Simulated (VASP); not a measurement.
Input of a VASP 6.6.1 run:

INCAR

```
SYSTEM = Bi2Te3
  PREC = Accurate
  ENCUT = 520
  EDIFF = 1E-6
  ISMEAR = 0
  SIGMA = 0.03
  LREAL = .False.
  LASPH = .True.
  NELM = 120
  ALGO = All
  ISIF = 2
  LWAVE = .False.
  LCHARG = .False.
  LDIPOL = .True.
  IDIPOL = 3
  DIPOL = 0.5 0.5 0.500
  METAGGA = R2SCAN
  LMIXTAU = .True.
  NBANDS = 32
  LVHAR = .True.
  LVACPOTAV = .True.
  AMIN = 0.01
  KPAR = 2
```

File KPOINTS:

```
Automatic mesh
0
Gamma
  9 9 1
  0 0 0
```

POSCAR

```
Bi2Te3                                  
1.0
    4.3525385177     -0.0000000000      0.0000000000
   -2.1762692589      3.7694089264      0.0000000000
    0.0000000000      0.0000000000     25.5530903300
  Te              Bi            
     3     2
Direct
     1.0000000000000000    0.0000000000000000    0.3517519747849934
     0.6666666699999979    0.3333333300000021    0.5000000000000000
     0.3333333300000021    0.6666666699999979    0.6482480252150066
     0.3333333300000021    0.6666666699999979    0.4198727692888578
     0.0000000000000000    0.0000000000000000    0.5801272307111421
```

KPOINTS_OPT

```
explicit points
67
Reciprocal
 0.0000000000  0.0000000000  0.0000000000 1
 0.0357142900  0.0000000000  0.0000000000 1
 0.0714285700  0.0000000000  0.0000000000 1
 0.1071428600  0.0000000000  0.0000000000 1
 0.1428571400  0.0000000000  0.0000000000 1
 0.1785714300  0.0000000000  0.0000000000 1
 0.2142857100  0.0000000000  0.0000000000 1
 0.2500000000  0.0000000000  0.0000000000 1
 0.2857142900  0.0000000000  0.0000000000 1
 0.3214285700  0.0000000000  0.0000000000 1
 0.3571428600  0.0000000000  0.0000000000 1
 0.3928571400  0.0000000000  0.0000000000 1
 0.4285714300  0.0000000000  0.0000000000 1
 0.4642857100  0.0000000000  0.0000000000 1
 0.5000000000  0.0000000000  0.0000000000 1
 0.4791666700  0.0416666700  0.0000000000 1
 0.4583333300  0.0833333300  0.0000000000 1
 0.4375000000  0.1250000000  0.0000000000 1
 0.4166666700  0.1666666700  0.0000000000 1
 0.3958333300  0.2083333300  0.0000000000 1
 0.3750000000  0.2500000000  0.0000000000 1
 0.3541666700  0.2916666700  0.0000000000 1
 0.3333333300  0.3333333300  0.0000000000 1
 0.3137254900  0.3137254900  0.0000000000 1
 0.2941176500  0.2941176500  0.0000000000 1
 0.2745098000  0.2745098000  0.0000000000 1
 0.2549019600  0.2549019600  0.0000000000 1
 0.2352941200  0.2352941200  0.0000000000 1
 0.2156862700  0.2156862700  0.0000000000 1
 0.1960784300  0.1960784300  0.0000000000 1
 0.1764705900  0.1764705900  0.0000000000 1
 0.1568627500  0.1568627500  0.0000000000 1
 0.1372549000  0.1372549000  0.0000000000 1
 0.1176470600  0.1176470600  0.0000000000 1
 0.0980392200  0.0980392200  0.0000000000 1
 0.0784313700  0.0784313700  0.0000000000 1
 0.0588235300  0.0588235300  0.0000000000 1
 0.0392156900  0.0392156900  0.0000000000 1
 0.0196078400  0.0196078400  0.0000000000 1
 0.0000000000  0.0000000000  0.0000000000 1
 0.0000000000  0.0000000000  0.0000000000 1
 0.0083766400 -0.0041883200  0.0000000000 1
-0.0083766400  0.0041883200  0.0000000000 1
 0.0244318800 -0.0122159400  0.0000000000 1
-0.0244318800  0.0122159400  0.0000000000 1
-0.0000000000  0.0072543900  0.0000000000 1
 0.0000000000 -0.0072543900  0.0000000000 1
-0.0000000000  0.0211586200  0.0000000000 1
 0.0000000000 -0.0211586200  0.0000000000 1
 0.5000000000  0.0000000000  0.0000000000 1
 0.5083766400 -0.0041883200  0.0000000000 1
 0.4916233600  0.0041883200  0.0000000000 1
 0.5244318800 -0.0122159400  0.0000000000 1
 0.4755681200  0.0122159400  0.0000000000 1
 0.5000000000  0.0072543900  0.0000000000 1
 0.5000000000 -0.0072543900  0.0000000000 1
 0.5000000000  0.0211586200  0.0000000000 1
 0.5000000000 -0.0211586200  0.0000000000 1
 0.3333333300  0.3333333300  0.0000000000 1
 0.3417099700  0.3291450100  0.0000000000 1
 0.3249566900  0.3375216500  0.0000000000 1
 0.3577652100  0.3211173900  0.0000000000 1
 0.3089014500  0.3455492700  0.0000000000 1
 0.3333333300  0.3405877200  0.0000000000 1
 0.3333333300  0.3260789400  0.0000000000 1
 0.3333333300  0.3544919500  0.0000000000 1
 0.3333333300  0.3121747100  0.0000000000 1
```

Potentials or basis: VASP PAW PBE potentials, release 64 (Te, Bi_d).

Run with:

```sh
$ cat potpaw_PBE.64/Te/POTCAR potpaw_PBE.64/Bi_d/POTCAR > POTCAR
$ mpirun -np 2 vasp_std > vasp.out
```

(1) What does it give for the band gap along the path?

(2) What does it give for the band gap on the k mesh?

(3) Estimate the ionisation potential of the upper face.

(4) What does it give for the largest force?

## Answers

(1) 1.36 eV, indirect (least direct gap 1.53 eV).

(2) 1.37 eV, indirect (least direct gap 1.57 eV).

(3) 5.62 eV.

(4) 0.174 eV/Å.

Caveat: the PAW data sets were made with another functional, which shifts forces and pressure a little; spin-orbit coupling is left out, which as a rule narrows the gap of such compounds by several tenths of an eV.

The r2SCAN band structure behind this (5 atoms in its input) took 15 min of wall time on 2 MPI ranks of AMD EPYC 9R14 (Zen 4). The host was shared, so the time is rough.
